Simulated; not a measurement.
**AlBW: computed properties**

Method: DFT PBE, scalar-relativistic, plane waves, PAW.

Plane waves to 420 eV, a k mesh through Γ of 12×12×12 on the computed 6-atom cell and Gaussian smearing (0.10 eV); no spin polarisation.

The structure is relaxed at this level of theory with its symmetry kept. Whether it is the stable form of this composition wasn't checked.

```cif
data_structure
_symmetry_space_group_name_H-M 'Cmcm'
_symmetry_Int_Tables_number 63
_cell_length_a 3.2198
_cell_length_b 13.9928
_cell_length_c 3.1221
_cell_angle_alpha 90.000
_cell_angle_beta 90.000
_cell_angle_gamma 90.000
_cell_volume 140.66
loop_
_atom_site_label
_atom_site_type_symbol
_atom_site_symmetry_multiplicity
_atom_site_Wyckoff_symbol
_atom_site_fract_x
_atom_site_fract_y
_atom_site_fract_z
_atom_site_occupancy
Al1 Al 4 c 0.00000 0.30010 0.25000 1
B1 B 4 c 0.00000 0.46594 0.25000 1
W1 W 4 c 0.50000 0.40983 0.75000 1
```

```
Space group                                                       : Cmcm (No. 63)
Volume per atom                                                   : 11.72 Å³
Formation energy from the elements' standard states (uncorrected) : -0.299 eV/atom
Kohn–Sham band gap                                                : none (metal)
Density of states at the Fermi level                              : 1.13 states/eV per cell
Löwdin character within 0.5 eV of the Fermi level                 : W 5d 72 %, Al 3p 12 %, B 2p 10 %
Bulk modulus                                                      : 225 GPa
Its pressure derivative                                           : 4.6
Bader charges (e)                                                 : Al (2 in the cell) 1.27, B (2 in the cell) -0.90, W (2 in the cell) -0.37
```

Spin-orbit coupling is left out, which matters for the bands of heavy elements.

Time and hardware: 12 of the runs behind this needed 0.82 s to 3.9 min of wall time each (median 3.3 min), on 1 to 8 threads of Arm Neoverse V1 (where recorded). For example: PBE cell relaxation, 3 min on one thread; PBE fixed-volume relaxation (7 runs), 3.2 to 3.9 min each on one thread; PBE single point, 3.6 min on one thread. Launch command of the longest: `dft run input.yaml --threads 1 --pin off --max-ram 2560MiB --backend cpu --events-out ev --progress --plain --runs-dir out`. This isn't a like-for-like benchmark. Some hosts were shared, and the program was a development build.
